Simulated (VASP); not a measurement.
# GeSe (Fm-3m) in VASP: further runs

Runs on GeSe. Level: PBE. Tasks: single point.

Program: VASP 6.6.1. These are calculated values, not measurements. Logs are shortened: lines on timing, memory, paths and dates and some standing lists are left out, and cuts for length are marked.

## 1. Starting point

The structure is cubic, space group Fm-3m (No. 225). Conventional cell: a = 5.617 Å, b = 5.617 Å, c = 5.617 Å, α = 90.00°, β = 90.00°, γ = 90.00°. Around Se (site symmetry m-3m) lie 6 Ge at 2.81 Å. Ge (site symmetry m-3m) has 6 Se at 2.81 Å as nearest neighbours.

Measurements of this composition are mostly on another form, of space group No. 62.

## 2. Single point, PBE, spin-orbit coupling, no magnetisation

Input file INCAR:

```
SYSTEM = GeSe
PREC = Accurate ; ENCUT = 600
EDIFF = 1E-7 ; ISMEAR = 0
SIGMA = 0.02 ; LREAL = .FALSE.
LASPH = .TRUE. ; NELM = 100
ALGO = Normal ; ISIF = 2
LWAVE = .FALSE. ; LCHARG = .FALSE.
MAGMOM = 0 0 0 0 0 0 ; LORBIT = 11
LSORBIT = .TRUE. ; GGA_COMPAT = .FALSE.
GGA = PE ; NBANDS = 36
```

Input file KPOINTS:

```
Automatic mesh
0
G
  9 9 9
  0 0 0
```

Input file POSCAR:

```
GeSe
1.0
    0.0000000000      2.8084536552      2.8084536552
    2.8084536552      0.0000000000      2.8084536552
    2.8084536552      2.8084536552      0.0000000000
Se Ge
1 1
Direct
    0.5000000000      0.5000000000      0.5000000000
    0.0000000000      0.0000000000      0.0000000000
```

Potentials or basis: VASP PAW PBE potentials, release 64 (Se, Ge_d).

On the command line:

```
$ cat potpaw_PBE.64/Se/POTCAR potpaw_PBE.64/Ge_d/POTCAR > POTCAR
$ mpirun -np 1 vasp_ncl > vasp.out
```

OUTCAR:

```text
SYSTEM = GeSe
   PREC = Accurate
   ENCUT = 600
   EDIFF = 1E-7
   ISMEAR = 0
   LREAL = .FALSE.
   LASPH = .TRUE.
   NELM = 100
   ISIF = 2
   LORBIT = 11
   LSORBIT = .TRUE.
   GGA = PE

 Found     35 irreducible k-points:

 Following reciprocal coordinates:
            Coordinates               Weight
  0.000000  0.000000  0.000000      1.000000
  0.111111  0.000000  0.000000      8.000000
  0.222222  0.000000  0.000000      8.000000
  0.333333  0.000000  0.000000      8.000000
  0.444444  0.000000  0.000000      8.000000
  0.111111  0.111111  0.000000      6.000000
   k-points           NKPTS =     35   k-points in BZ     NKDIM =     35   number of bands    NBANDS=     36
   number of dos      NEDOS =    301   number of ions     NIONS =      2
   total plane-waves  NPLWV =  32768
   dimension x,y,z NGX =    32 NGY =   32 NGZ =   32
   dimension x,y,z NGXF=    64 NGYF=   64 NGZF=   64
   ions per type =               1   1
   NGX,Y,Z   is equivalent  to a cutoff of  13.39, 13.39, 13.39 a.u.
   NGXF,Y,Z  is equivalent  to a cutoff of  26.79, 26.79, 26.79 a.u.
 SYSTEM =  GeSe
   PREC   = accura    normal or accurate (medium, high low for compatibility)
   ISTART =      0    job   : 0-new  1-cont  2-samecut
   ICHARG =      2    charge: 1-file 2-atom 10-const
   ISPIN  =      1    spin polarized calculation?
   LNONCOLLINEAR =      T non collinear calculations
   LSORBIT =      T    spin-orbit coupling
   LASPH  =      T    aspherical Exc in radial PAW
   ENCUT  =  600.0 eV  44.10 Ry    6.64 a.u.   7.93  7.93  7.93*2*pi/ulx,y,z
   NELM   =    100;   NELMIN=  2; NELMDL= -5     # of ELM steps
   EDIFF  = 0.1E-06   stopping-criterion for ELM
   LREAL  =      F    real-space projection
   EDIFFG = 0.1E-05   stopping-criterion for IOM
   NSW    =      0    number of steps for IOM
   IBRION =     -1    ionic relax: 0-MD 1-quasi-New 2-CG
   NFREE  =      0    steps in history (QN), initial steepest desc. (CG)
   ISIF   =      2    stress and relaxation
   ISYM   =      2    0-nonsym 1-usesym 2-fastsym
   POTIM  = 0.5000    time-step for ionic-motion
   TEBEG  =    0.0;   TEEND  =   0.0 temperature during run
   PSTRESS=    0.0 pullay stress
   NELECT =      20.0000    total number of electrons
   NUPDOWN=      -1.0000    fix difference up-down
   EMIN   =  10.00;   EMAX   =-10.00  energy-range for DOS
   EFERMI =   0.00;   METHOD = LEGACY
   ISMEAR =     0;   SIGMA  =   0.02  broadening in eV -4-tet -1-fermi 0-gaus
   EFERMI_NEDOS =   21; number of points for ismear=-14 and -15
   IALGO  =     38    algorithm
   IMIX   =      4    mixing-type and parameters
     AMIX     =   0.40;   BMIX     =  1.00
     AMIX_MAG =   1.60;   BMIX_MAG =  1.00
  volume/ion in A,a.u.               =      22.15       149.49
  Fermi-wavevector in a.u.,A,eV,Ry     =   1.255859  2.373230 21.458864  1.577182
  Thomas-Fermi vector in A             =   2.389595
   LORBIT       =     11    0 simple, 1 ext, 2 COOP (PROOUT), +10 PAW based schemes
   GGA     = PE    functional components
   LHFCALC =     F    Hartree Fock is set to
   AEXX    =    0.0000 exact exchange contribution
   IVDW    =     0    specifies the selected vdW correction
   LEPSILON=     F    determine dielectric tensor
   LRPA    =     F    only Hartree local field effects (RPA)
 Gauss-broadening in eV      SIGMA  =   0.02
  energy-cutoff  :      600.00
  volume of cell :       44.30
 maximum number of plane-waves:      2972
   NGX = 15   NGY = 15   NGZ = 15

 number of electron      19.9999995 magnetization       0.0000000     -0.0000000      0.0000000

 number of electron      19.9999995 magnetization      -0.0000000     -0.0000000     -0.0000000

 number of electron      19.9999995 magnetization       0.0000000      0.0000000      0.0000000

 Free energy of the ion-electron system (eV)
  ---------------------------------------------------
  ext. energy  EPLUGINS =         0.00000000
  ---------------------------------------------------
  free energy    TOTEN  =        -8.47179996 eV

  energy without entropy =       -8.47179996  energy(sigma->0) =       -8.47179996

 E-fermi :   5.2077     XC(G=0): -10.1463

 val. band max:        5.0484698477   @ k =   0.4444   0.0000   0.0000
 cond. band min:       5.6745761021   @ k =   0.4444   0.0000   0.0000
 fundamental gap:      0.6261062544
 Fermi energy:         5.2076771380

 k-point     1 :       0.0000    0.0000    0.0000
  band No.  band energies     occupation
      1     -20.2449      1.00000
      2     -20.2449      1.00000
      3     -20.2449      1.00000
      4     -20.2449      1.00000
      5     -19.6619      1.00000
      6     -19.6619      1.00000
[... 24 lines left out ...]
     31      11.2539      0.00000
     32      11.2539      0.00000

 k-point     2 :       0.1111    0.0000    0.0000
  band No.  band energies     occupation
      1     -20.2449      1.00000
      2     -20.2449      1.00000
      3     -20.2446      1.00000
      4     -20.2446      1.00000
      5     -19.6622      1.00000
      6     -19.6622      1.00000
[... 24 lines left out ...]
     31      11.5770      0.00000
     32      11.5770      0.00000

 k-point     3 :       0.2222    0.0000    0.0000
  band No.  band energies     occupation
      1     -20.2450      1.00000
      2     -20.2450      1.00000
      3     -20.2440      1.00000
      4     -20.2440      1.00000
      5     -19.6629      1.00000
      6     -19.6629      1.00000
[... 24 lines left out ...]
     31      12.4957      0.00000
     32      12.4957      0.00000

 k-point     4 :       0.3333    0.0000    0.0000
  band No.  band energies     occupation
      1     -20.2451      1.00000
      2     -20.2451      1.00000
      3     -20.2432      1.00000
      4     -20.2432      1.00000
      5     -19.6638      1.00000
      6     -19.6638      1.00000
[... 24 lines left out ...]
     31      13.9474      0.00000
     32      13.9474      0.00000

 k-point     5 :       0.4444    0.0000    0.0000
  band No.  band energies     occupation
      1     -20.2452      1.00000
      2     -20.2452      1.00000
      3     -20.2428      1.00000
      4     -20.2428      1.00000
      5     -19.6644      1.00000
      6     -19.6644      1.00000
[... 24 lines left out ...]
     31      15.8388      0.00000
     32      15.8388      0.00000

 k-point     6 :       0.1111    0.1111    0.0000
  band No.  band energies     occupation
      1     -20.2448      1.00000
      2     -20.2448      1.00000
      3     -20.2447      1.00000
      4     -20.2447      1.00000
      5     -19.6622      1.00000
      6     -19.6622      1.00000
[... 24 lines left out ...]
     31      12.1275      0.00000
     32      12.1275      0.00000

 [... further k-points ...]

 [bands above 32 left out]

------------------------ aborting loop because EDIFF is reached ----------------------------------------

  FORCE on cell =-STRESS in cart. coord.  units (eV):
  Direction    XX          YY          ZZ          XY          YZ          ZX
  --------------------------------------------------------------------------------------
  -------------------------------------------------------------------------------------
  Total        0.4206555      0.4206555      0.4206555     -0.0000000     -0.0000000      0.0000000
  in kB       15.2126680     15.2126680     15.2126680     -0.0000000     -0.0000000      0.0000000
  external PRESSURE =      15.2126680 kB  Pullay stress =       0.0000000 kB

 VOLUME and BASIS-vectors are now :
 -----------------------------------------------------------------------------
  energy-cutoff  :      600.00
  volume of cell :       44.30
      direct lattice vectors                 reciprocal lattice vectors
     0.000000000  2.808453655  2.808453655    -0.178033915  0.178033915  0.178033915
     2.808453655  0.000000000  2.808453655     0.178033915 -0.178033915  0.178033915
     2.808453655  2.808453655  0.000000000     0.178033915  0.178033915 -0.178033915

 POSITION                                       TOTAL-FORCE (eV/Angst)
 -----------------------------------------------------------------------------------
      2.80845      2.80845      2.80845        -0.000000     -0.000000     -0.000000
      0.00000      0.00000      0.00000         0.000000      0.000000      0.000000
 -----------------------------------------------------------------------------------
    total drift:                                0.000000     -0.000000     -0.000000

  FREE ENERGIE OF THE ION-ELECTRON SYSTEM (eV)
  ---------------------------------------------------
  free  energy   TOTEN  =        -8.4717999617 eV

  energy  without entropy=       -8.4717999617  energy(sigma->0) =       -8.47179996

 Spin-Orbit-Coupling matrix elements

 Ion:    1  E_soc:     -0.0402771
 l=   1
     0.0000000    -0.0067165    -0.0067165
    -0.0067165     0.0000000    -0.0067165
    -0.0067165    -0.0067165     0.0000000
 l=   2
     0.0000000    -0.0000010     0.0000000    -0.0000010     0.0000047
    -0.0000010     0.0000000     0.0000035    -0.0000010     0.0000012
     0.0000000     0.0000035     0.0000000     0.0000035     0.0000000
    -0.0000010    -0.0000010     0.0000035     0.0000000     0.0000012
     0.0000047     0.0000012     0.0000000     0.0000012     0.0000000
 l=   3
     0.0000000     0.0000000     0.0000000     0.0000000     0.0000000     0.0000000     0.0000000
     0.0000000     0.0000000     0.0000000     0.0000000     0.0000000     0.0000000     0.0000000
     0.0000000     0.0000000     0.0000000     0.0000000     0.0000000     0.0000000     0.0000000
     0.0000000     0.0000000     0.0000000     0.0000000     0.0000000     0.0000000     0.0000000
     0.0000000     0.0000000     0.0000000     0.0000000     0.0000000     0.0000000     0.0000000
     0.0000000     0.0000000     0.0000000     0.0000000     0.0000000     0.0000000     0.0000000
     0.0000000     0.0000000     0.0000000     0.0000000     0.0000000     0.0000000     0.0000000

 Ion:    2  E_soc:     -0.0151152
 l=   1
     0.0000000    -0.0015857    -0.0015857
    -0.0015857     0.0000000    -0.0015857
    -0.0015857    -0.0015857     0.0000000
 l=   2
     0.0000000    -0.0001854     0.0000000    -0.0001854    -0.0007481
    -0.0001854     0.0000000    -0.0005611    -0.0001854    -0.0001870
     0.0000000    -0.0005611     0.0000000    -0.0005611     0.0000000
    -0.0001854    -0.0001854    -0.0005611     0.0000000    -0.0001870
    -0.0007481    -0.0001870     0.0000000    -0.0001870     0.0000000
 l=   3
     0.0000000     0.0000000     0.0000000     0.0000000     0.0000000     0.0000000     0.0000000
     0.0000000     0.0000000     0.0000000     0.0000000     0.0000000     0.0000000     0.0000000
     0.0000000     0.0000000     0.0000000     0.0000000     0.0000000     0.0000000     0.0000000
     0.0000000     0.0000000     0.0000000     0.0000000     0.0000000     0.0000000     0.0000000
     0.0000000     0.0000000     0.0000000     0.0000000     0.0000000     0.0000000     0.0000000
     0.0000000     0.0000000     0.0000000     0.0000000     0.0000000     0.0000000     0.0000000
     0.0000000     0.0000000     0.0000000     0.0000000     0.0000000     0.0000000     0.0000000

 total charge

# of ion       s       p       d       tot
------------------------------------------
    1        1.477   2.288   0.036   3.800
    2        1.351   0.711  10.024  12.086
--------------------------------------------------
tot          2.828   2.999  10.060  15.887

 magnetization (x)

# of ion       s       p       d       tot
------------------------------------------
    1        0.000  -0.000   0.000   0.000
    2        0.000   0.000   0.000   0.000
--------------------------------------------------
tot          0.000  -0.000   0.000   0.000

 magnetization (y)

# of ion       s       p       d       tot
------------------------------------------
    1        0.000   0.000   0.000   0.000
    2        0.000   0.000   0.000   0.000
--------------------------------------------------
tot          0.000   0.000   0.000   0.000

 magnetization (z)

# of ion       s       p       d       tot
------------------------------------------
    1       -0.000   0.000   0.000   0.000
    2        0.000   0.000   0.000   0.000
--------------------------------------------------
tot         -0.000   0.000   0.000   0.000
```

It took 2.2 min on 1 thread of AMD EPYC 7R13 (Zen 3), shared host; peak memory 0.32 GiB.

These settings aren't checked as converged: the numbers below hold their error.

What came out:

| Item | Value |
| --- | --- |
| Free energy | -8.4718 eV |
| Pressure | 1.5 GPa |
| Valence electrons inside the program's atomic spheres | Se 3.80; Ge 12.09 |

Caveat: this odd mesh misses L, where the gap lies, so gap, dielectric constants and Born charges aren't listed.

## 3. Single point, PBE, spin-orbit coupling, no magnetisation

Changes to INCAR since step 2:

```diff
@@ -1,3 +1,3 @@
 SYSTEM = GeSe
-PREC = Accurate ; ENCUT = 600
+PREC = Accurate ; ENCUT = 350
 EDIFF = 1E-7 ; ISMEAR = 0
```

Input file KPOINTS:

```
Automatic mesh
0
G
  10 10 10
  0 0 0
```

POSCAR is that of step 2.

Potentials or basis: VASP PAW PBE potentials, release 64 (Se, Ge_d).

On the command line:

```
$ cat potpaw_PBE.64/Se/POTCAR potpaw_PBE.64/Ge_d/POTCAR > POTCAR
$ mpirun -np 1 vasp_ncl > vasp.out
```

OUTCAR:

```text
SYSTEM = GeSe
   PREC = Accurate
   ENCUT = 350
   EDIFF = 1E-7
   ISMEAR = 0
   LREAL = .FALSE.
   LASPH = .TRUE.
   NELM = 100
   ISIF = 2
   LORBIT = 11
   LSORBIT = .TRUE.
   GGA = PE

 Found     47 irreducible k-points:

 Following reciprocal coordinates:
            Coordinates               Weight
  0.000000  0.000000  0.000000      1.000000
  0.100000  0.000000  0.000000      8.000000
  0.200000  0.000000  0.000000      8.000000
  0.300000  0.000000  0.000000      8.000000
  0.400000  0.000000  0.000000      8.000000
[... 355 lines left out ...]
    -0.0001841    -0.0001841    -0.0005572     0.0000000    -0.0001857
    -0.0007429    -0.0001857     0.0000000    -0.0001857     0.0000000
 l=   3
     0.0000000     0.0000000     0.0000000     0.0000000     0.0000000     0.0000000     0.0000000
     0.0000000     0.0000000     0.0000000     0.0000000     0.0000000     0.0000000     0.0000000
     0.0000000     0.0000000     0.0000000     0.0000000     0.0000000     0.0000000     0.0000000
     0.0000000     0.0000000     0.0000000     0.0000000     0.0000000     0.0000000     0.0000000
     0.0000000     0.0000000     0.0000000     0.0000000     0.0000000     0.0000000     0.0000000
     0.0000000     0.0000000     0.0000000     0.0000000     0.0000000     0.0000000     0.0000000
     0.0000000     0.0000000     0.0000000     0.0000000     0.0000000     0.0000000     0.0000000

 total charge

# of ion       s       p       d       tot
------------------------------------------
    1        1.477   2.287   0.036   3.800
    2        1.352   0.711  10.022  12.085
--------------------------------------------------
tot          2.829   2.999  10.058  15.886

 magnetization (x)

# of ion       s       p       d       tot
------------------------------------------
    1        0.000   0.000   0.000   0.000
    2       -0.000   0.000   0.000   0.000
--------------------------------------------------
tot         -0.000   0.000   0.000   0.000

 magnetization (y)

# of ion       s       p       d       tot
------------------------------------------
    1        0.000   0.000   0.000   0.000
    2        0.000  -0.000  -0.000  -0.000
--------------------------------------------------
tot          0.000  -0.000  -0.000  -0.000

 magnetization (z)

# of ion       s       p       d       tot
------------------------------------------
    1        0.000   0.000  -0.000   0.000
    2        0.000   0.000   0.000   0.000
--------------------------------------------------
tot          0.000   0.000   0.000   0.000
```

OSZICAR:

```text
N       E                     dE             d eps       ncg     rms          rms(c)
DAV:   1     0.154472700840E+03    0.15447E+03   -0.71040E+03  4448   0.193E+03
DAV:   2     0.173475507687E+02   -0.13713E+03   -0.12901E+03  3408   0.556E+02
DAV:   3    -0.750051336313E+01   -0.24848E+02   -0.24439E+02  3956   0.121E+02
DAV:   4    -0.854119850754E+01   -0.10407E+01   -0.10389E+01  3988   0.287E+01
DAV:   5    -0.855757570242E+01   -0.16377E-01   -0.16375E-01  4012   0.410E+00    0.314E+00
DAV:   6    -0.846557543391E+01    0.92000E-01   -0.16699E-01  4564   0.282E+00    0.188E+00
DAV:   7    -0.846778202124E+01   -0.22066E-02   -0.48502E-02  3944   0.105E+00    0.915E-01
DAV:   8    -0.846936263341E+01   -0.15806E-02   -0.40409E-03  4220   0.713E-01    0.410E-01
DAV:   9    -0.846960774753E+01   -0.24511E-03   -0.32385E-04  3792   0.125E-01    0.913E-02
DAV:  10    -0.846957412494E+01    0.33623E-04   -0.28772E-04  4700   0.199E-01    0.275E-02
DAV:  11    -0.846959673428E+01   -0.22609E-04   -0.68115E-05  3776   0.480E-02    0.749E-03
DAV:  12    -0.846959793922E+01   -0.12049E-05   -0.48347E-06  4372   0.266E-02    0.170E-03
DAV:  13    -0.846959791622E+01    0.23007E-07   -0.27739E-07  4104   0.599E-03
   1 F= -.84695979E+01 E0= -.84695979E+01  d E =-.113790E-10  mag=     0.0000    -0.0000    -0.0000
```

Wall time 81 s (1 thread of AMD EPYC 7R13 (Zen 3), shared host); peak memory 0.19 GiB.

These settings aren't checked as converged: the numbers below hold their error.

Results:

```yaml
Free_energy: -8.4696 eV
Valence_electrons_inside_the_program's_atomic_spheres: Se 3.80; Ge 12.09
```

Caveat: the cutoff is under 1.25 times the usual one of these potentials, so pressure, stress and relaxed cells hold a basis-set (Pulay) error.
